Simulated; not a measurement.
# CdO2 (Pa-3) at 2 levels of theory

One geometry, relaxed with PBE; plane waves with PAW potentials, scalar-relativistic. No spin polarisation. Gaps are the least over mesh and band path; pressure is positive in compression.

Space group Pa-3 (No. 205). a = 5.389 Å, b = 5.389 Å, c = 5.389 Å, α = 90.00°, β = 90.00°, γ = 90.00°
```
atom  site  symmetry       x       y       z
  Cd    4b      .-3.  0.5000  0.0000  0.0000
   O    8c       .3.  0.0802  0.4198  0.5802
```

```json
{"level": "PBE", "cutoff (eV)": "420", "k mesh": "6×6×6", "gap (eV)": "1.27", "pressure (GPa)": "0.0"}
```

Q: What comes out on the same cell with r2SCAN?

A:
```
 level  cutoff (eV)  k mesh  gap (eV)  pressure (GPa)
r2SCAN          500   6×6×6      1.77            -5.0
```

It was relaxed from a Materials Project cell.

Run times: 3 of the runs behind this (inputs of 12 atoms) took 1.7 to 3.4 min of wall time each, on one thread of AMD EPYC (Zen 3). The hosts were shared with other jobs. The program was a development build.
